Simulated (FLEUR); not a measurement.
A run of FLEUR MaX-R8.1 (later development tree) is set up as follows.

inp.xml

```xml
<?xml version="1.0" encoding="UTF-8" standalone="no"?>
<fleurInput fleurInputVersion="0.39">
   <comment>
      ScF3                                                                                                
   </comment>
   <calculationSetup>
      <cutoffs Kmax="4.61" Gmax="14.3" GmaxXC="14.3" numbands="0"/>
      <scfLoop itmax="60" minDistance="0.00001" maxIterBroyd="15" imix="Anderson" alpha="0.05" precondParam="0.0" spinf="2.0" sdNocoIR="T"/>
      <coreElectrons ctail="T" frcor="F" kcrel="0" coretail_lmax="0"/>
      <xcFunctional name="pbe" relativisticCorrections="F"/>
      <magnetism jspins="1"/>
      <soc l_soc="F" theta="0.0" phi="0.0" spav="F"/>
      <expertModes spex="0" secvar="F"/>
      <geometryOptimization l_f="F" forcealpha="1.0" forcemix="BFGS" epsdisp="0.00001" epsforce="0.00001"/>
      <ldaU l_linMix="F" mixParam="0.05" spinf="1.0"/>
   </calculationSetup>
   <cell>
      <bzIntegration valenceElectrons="32.0" mode="hist" fermiSmearingEnergy="0.00183747">
         <kPointListSelection listName="default-1"/>
         <!-- k-points included here -->
         <xi:include xmlns:xi="http://www.w3.org/2001/XInclude" href="kpts.xml"> </xi:include>
      </bzIntegration>
      <!-- symmetry operations included here -->
      <xi:include xmlns:xi="http://www.w3.org/2001/XInclude" href="sym.xml"> </xi:include>
      <bulkLattice scale="1.0">
         <bravaisMatrix>
            <row-1>    7.5824315886512705     0.0000000000000000     0.0000000000000000</row-1>
            <row-2>    0.0000000000000000     7.5824315886512705     0.0000000000000000</row-2>
            <row-3>    0.0000000000000000     0.0000000000000000     7.5824315886512705</row-3>
         </bravaisMatrix>
      </bulkLattice>
   </cell>
   <atomSpecies>
      <species name="Scandium (Sc)" element="Sc" atomicNumber="21">
         <mtSphere radius="1.99" gridPoints="659" logIncrement="0.018"/>
         <atomicCutoffs lmax="8" lnonsphr="6"/>
         <electronConfig flipSpins="F">
            <coreConfig>(1s1/2) (2s1/2) (2p1/2) (2p3/2)</coreConfig>
            <valenceConfig>(3s1/2) (3p1/2) (3p3/2) (4s1/2) (3d3/2) (3d5/2)</valenceConfig>
            <stateOccupation state="(3d3/2)" spinUp="0.200000" spinDown="0.200000"/>
            <stateOccupation state="(3d5/2)" spinUp="0.300000" spinDown="0.300000"/>
         </electronConfig>
         <energyParameters s="4" p="4" d="3" f="4"/>
         <lo type="SCLO" l="0" n="3" eDeriv="0"/>
         <lo type="SCLO" l="1" n="3" eDeriv="0"/>
         <lo type="SCLO" l="1" n="3" eDeriv="1"/>
         <lo type="SCLO" l="2" n="3" eDeriv="2"/>
         <lo type="SCLO" l="3" n="4" eDeriv="2"/>
      </species>
      <species name="Fluorine (F)" element="F" atomicNumber="9">
         <mtSphere radius="1.52" gridPoints="503" logIncrement="0.021"/>
         <atomicCutoffs lmax="8" lnonsphr="6"/>
         <electronConfig flipSpins="F">
            <coreConfig>(1s1/2)</coreConfig>
            <valenceConfig>(2s1/2) (2p1/2) (2p3/2)</valenceConfig>
            <stateOccupation state="(2p1/2)" spinUp="0.833333" spinDown="0.833333"/>
            <stateOccupation state="(2p3/2)" spinUp="1.666667" spinDown="1.666667"/>
         </electronConfig>
         <energyParameters s="2" p="2" d="3" f="4"/>
         <lo type="SCLO" l="0" n="2" eDeriv="2"/>
         <lo type="SCLO" l="1" n="2" eDeriv="2"/>
         <lo type="SCLO" l="2" n="3" eDeriv="2"/>
      </species>
   </atomSpecies>
   <atomGroups>
      <atomGroup species="Scandium (Sc)">
         <relPos label="                   1">.0000000000 .0000000000 .0000000000</relPos>
         <force calculate="T" relaxXYZ="TTT"/>
      </atomGroup>
      <atomGroup species="Fluorine (F)">
         <relPos label="                   2">.0000000000 .0000000000 1.000/2.000</relPos>
         <relPos label="                   3">.0000000000 1.000/2.000 .0000000000</relPos>
         <relPos label="                   4">1.000/2.000 .0000000000 .0000000000</relPos>
         <force calculate="T" relaxXYZ="TTT"/>
      </atomGroup>
   </atomGroups>
   <output dos="F" band="F" slice="F">
      <checks vchk="F" cdinf="F"/>
      <bandDOS minEnergy="-.5*Htr" maxEnergy="0.5*Htr" sigma="0.015" storeEVData="T"/>
      <vacuumDOS vacdos="F" integ="F" star="F" nstars="0" locx1="0.0" locy1="0.0" locx2="0.0" locy2="0.0" nstm="0" tworkf="0.0"/>
      <unfoldingBand unfoldBand="F" supercellX="1" supercellY="1" supercellZ="1"/>
      <plotting iplot="0" polar="F">
         <plot TwoD="T" vec1="  1.0  0.0  0.0" vec2="  0.0  1.0  0.0" vec3="  0.0  0.0  1.0" zero="  0.0  0.0  0.0" file="plot"/>
      </plotting>
      <chargeDensitySlicing numkpt="0" minEigenval="0.0" maxEigenval="0.0" nnne="0" pallst="F"/>
      <specialOutput eonly="F"/>
      <moessbauerParams electricFieldGradient="T" isomerShift="T" coreHyperfine="T" valenceHyperfine="T"/>
      <magneticCircularDichroism mcd="F" energyLo="-10.0" energyUp="0.0"/>
   </output>
  <!-- We include the file relax.xml here to enable relaxations (see documentation) -->
  <xi:include xmlns:xi="http://www.w3.org/2001/XInclude" href="relax.xml"> <xi:fallback/> </xi:include>
</fleurInput>
```

File crystal.txt:

```
ScF3
&input cartesian=F /
4.0124500000  0.0000000000  0.0000000000
0.0000000000  4.0124500000  0.0000000000
0.0000000000  0.0000000000  4.0124500000
1.8897261246
1.0 1.0 1.0

4
21 0.0000000000  0.0000000000  0.0000000000
9 0.0000000000  0.0000000000  0.5000000000
9 0.0000000000  0.5000000000  0.0000000000
9 0.5000000000  0.0000000000  0.0000000000

&kpt div1=7 div2=7 div3=7 gamma=T /
```

Contents of inp.xml (bands):

```
<?xml version="1.0" encoding="UTF-8" standalone="no"?>
<fleurInput fleurInputVersion="0.39">
   <comment>
      ScF3                                                                                                
   </comment>
   <calculationSetup>
      <cutoffs Kmax="4.61" Gmax="14.3" GmaxXC="14.3" numbands="0"/>
      <scfLoop itmax="60" minDistance="0.00001" maxIterBroyd="15" imix="Anderson" alpha="0.05" precondParam="0.0" spinf="2.0" sdNocoIR="T"/>
      <coreElectrons ctail="T" frcor="F" kcrel="0" coretail_lmax="0"/>
      <xcFunctional name="pbe" relativisticCorrections="F"/>
      <magnetism jspins="1"/>
      <soc l_soc="F" theta="0.0" phi="0.0" spav="F"/>
      <expertModes spex="0" secvar="F"/>
      <geometryOptimization l_f="F" forcealpha="1.0" forcemix="BFGS" epsdisp="0.00001" epsforce="0.00001"/>
      <ldaU l_linMix="F" mixParam="0.05" spinf="1.0"/>
   </calculationSetup>
   <cell>
      <bzIntegration valenceElectrons="32.0" mode="hist" fermiSmearingEnergy="0.00183747">
         <kPointListSelection listName="path-1"/>
         <!-- k-points included here -->
         <xi:include xmlns:xi="http://www.w3.org/2001/XInclude" href="kpts.xml"> </xi:include>
      </bzIntegration>
      <!-- symmetry operations included here -->
      <xi:include xmlns:xi="http://www.w3.org/2001/XInclude" href="sym.xml"> </xi:include>
      <bulkLattice scale="1.0">
         <bravaisMatrix>
            <row-1>    7.5824315886512705     0.0000000000000000     0.0000000000000000</row-1>
            <row-2>    0.0000000000000000     7.5824315886512705     0.0000000000000000</row-2>
            <row-3>    0.0000000000000000     0.0000000000000000     7.5824315886512705</row-3>
         </bravaisMatrix>
      </bulkLattice>
   </cell>
   <atomSpecies>
      <species name="Scandium (Sc)" element="Sc" atomicNumber="21">
         <mtSphere radius="1.99" gridPoints="659" logIncrement="0.018"/>
         <atomicCutoffs lmax="8" lnonsphr="6"/>
         <electronConfig flipSpins="F">
            <coreConfig>(1s1/2) (2s1/2) (2p1/2) (2p3/2)</coreConfig>
            <valenceConfig>(3s1/2) (3p1/2) (3p3/2) (4s1/2) (3d3/2) (3d5/2)</valenceConfig>
            <stateOccupation state="(3d3/2)" spinUp="0.200000" spinDown="0.200000"/>
            <stateOccupation state="(3d5/2)" spinUp="0.300000" spinDown="0.300000"/>
         </electronConfig>
         <energyParameters s="4" p="4" d="3" f="4"/>
         <lo type="SCLO" l="0" n="3" eDeriv="0"/>
         <lo type="SCLO" l="1" n="3" eDeriv="0"/>
         <lo type="SCLO" l="1" n="3" eDeriv="1"/>
         <lo type="SCLO" l="2" n="3" eDeriv="2"/>
         <lo type="SCLO" l="3" n="4" eDeriv="2"/>
      </species>
      <species name="Fluorine (F)" element="F" atomicNumber="9">
         <mtSphere radius="1.52" gridPoints="503" logIncrement="0.021"/>
         <atomicCutoffs lmax="8" lnonsphr="6"/>
         <electronConfig flipSpins="F">
            <coreConfig>(1s1/2)</coreConfig>
            <valenceConfig>(2s1/2) (2p1/2) (2p3/2)</valenceConfig>
            <stateOccupation state="(2p1/2)" spinUp="0.833333" spinDown="0.833333"/>
            <stateOccupation state="(2p3/2)" spinUp="1.666667" spinDown="1.666667"/>
         </electronConfig>
         <energyParameters s="2" p="2" d="3" f="4"/>
         <lo type="SCLO" l="0" n="2" eDeriv="2"/>
         <lo type="SCLO" l="1" n="2" eDeriv="2"/>
         <lo type="SCLO" l="2" n="3" eDeriv="2"/>
      </species>
   </atomSpecies>
   <atomGroups>
      <atomGroup species="Scandium (Sc)">
         <relPos label="                   1">.0000000000 .0000000000 .0000000000</relPos>
         <force calculate="T" relaxXYZ="TTT"/>
      </atomGroup>
      <atomGroup species="Fluorine (F)">
         <relPos label="                   2">.0000000000 .0000000000 1.000/2.000</relPos>
         <relPos label="                   3">.0000000000 1.000/2.000 .0000000000</relPos>
         <relPos label="                   4">1.000/2.000 .0000000000 .0000000000</relPos>
         <force calculate="T" relaxXYZ="TTT"/>
      </atomGroup>
   </atomGroups>
   <output dos="F" band="T" slice="F">
      <checks vchk="F" cdinf="F"/>
      <bandDOS minEnergy="-.5*Htr" maxEnergy="0.5*Htr" sigma="0.015" storeEVData="T"/>
      <vacuumDOS vacdos="F" integ="F" star="F" nstars="0" locx1="0.0" locy1="0.0" locx2="0.0" locy2="0.0" nstm="0" tworkf="0.0"/>
      <unfoldingBand unfoldBand="F" supercellX="1" supercellY="1" supercellZ="1"/>
      <plotting iplot="0" polar="F">
         <plot TwoD="T" vec1="  1.0  0.0  0.0" vec2="  0.0  1.0  0.0" vec3="  0.0  0.0  1.0" zero="  0.0  0.0  0.0" file="plot"/>
      </plotting>
      <chargeDensitySlicing numkpt="0" minEigenval="0.0" maxEigenval="0.0" nnne="0" pallst="F"/>
      <specialOutput eonly="F"/>
      <moessbauerParams electricFieldGradient="T" isomerShift="T" coreHyperfine="T" valenceHyperfine="T"/>
      <magneticCircularDichroism mcd="F" energyLo="-10.0" energyUp="0.0"/>
   </output>
  <!-- We include the file relax.xml here to enable relaxations (see documentation) -->
  <xi:include xmlns:xi="http://www.w3.org/2001/XInclude" href="relax.xml"> <xi:fallback/> </xi:include>
</fleurInput>
```

Potentials or basis: all-electron, FLAPW.

Launch:

```bash
$ inpgen -f crystal.txt -profile fastHighL
$ # inp.xml edited to the form shown
$ fleur_MPI
$ fleur_MPI   # second run, on inp.xml (bands)
```

(1) Estimate the band gap on the k mesh.

(2) What does it give for the band gap along the path?

## Answers

(1) 6.37 eV, indirect (least direct gap 6.87 eV).

(2) 6.34 eV, indirect (least direct gap 6.87 eV).

Time and hardware: the PBE band structure behind this (4 atoms in its input) needed 46 s on one thread of Intel Xeon 6975P-C (Granite Rapids). Command: `inpgen -f crystal.txt -profile fastHighL; fleur_MPI; fleur_MPI (bands)`. The host was shared with other jobs.
